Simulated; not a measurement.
# Bond compression in TaSeS

```yaml
crystal:
  lattice:
    - [3.43333, 0.00000, 0.00000]
    - [-1.71666, 2.97335, 0.00000]
    - [0.00000, 0.00000, 6.39995]
  atoms:
    - { symbol: Ta, position: [0.00000, 0.00000, 0.01060] }
    - { symbol: Se, position: [0.66667, 0.33333, 0.74391] }
    - { symbol: S, position: [0.33333, 0.66667, 0.24549] }
```

The cell is Materials Project entry mp-1217890, used as a structure alone.

Its shortest bond, of 2.488 Å between atom 1 (Ta) and the nearest image of atom 3 (S), is scaled by moving both atoms along it, with the cell held and the other atoms too. The force apart is half the difference of the two atoms' forces along the bond; it holds the pull and push of their other neighbours too.

All numbers are PBEsol results (scalar-relativistic) from the program, with a Γ-centred 10×10×5 k mesh, Fermi–Dirac smearing of 0.05 eV, no spin polarisation. Methods: LAPW: all electrons, basis error target 1 meV/atom; PAW: frozen-core files, cutoff 420 eV.

Energies are extrapolated to zero smearing and count from the unscaled cell; pressure is positive in compression; gaps take the mesh and a band path. No temperature or zero-point motion is included.

Spin–orbit coupling is left out, which matters for the heavy atoms. The PAW files were made under PBE.

| bond (Å) | force apart (eV/Å) | P LAPW (GPa) | ΔE LAPW (eV/atom) | P PAW − LAPW (GPa) | ΔE PAW − LAPW (meV/atom) | force PAW − LAPW (eV/Å) |
| --- | --- | --- | --- | --- | --- | --- |
| 2.488 | ? | -4.31 | 0.000 | -0.05 | 0.0 | 0.000 |
| 2.189 | 3.92 | 1.90 | 0.156 | 0.03 | 0.7 | 0.023 |
| 1.891 | ? | 19.98 | 1.032 | 0.35 | 9.0 | 0.188 |
| 1.741 | 29.92 | 37.4 | 2.147 | 0.70 | 23.2 | 0.408 |

Task: Fill in "force apart (eV/Å)" for the row "1.891".

Result: 16.08.

Task: Fill in "force apart (eV/Å)" for the row "2.488".

Result: -0.11.

Task: How do the Löwdin populations by LAPW change from the unscaled cell to the last row, on the two atoms of the bond?

Result: Ta1 5p 6.00 → 5.96, Ta1 5d 3.88 → 4.35, S3 3s 1.78 → 1.61, S3 3p 4.44 → 4.14 electrons an atom. These are projections on the shells that the free atoms fill; 0.18 e a cell lies outside them at the start and 0.23 e at the end.

Time and hardware: 8 timed runs behind this (inputs of 3 atoms) took 8.5 s to 8.7 min of wall time each (median 38 s), on one thread of Intel Xeon Platinum 8488C (Sapphire Rapids). Launch command: `dft run input.yaml --threads 1 --pin off --max-ram 3072MiB --backend cpu --events-out ev --progress --plain --runs-dir out`. The hosts were shared, and the program was a development build.
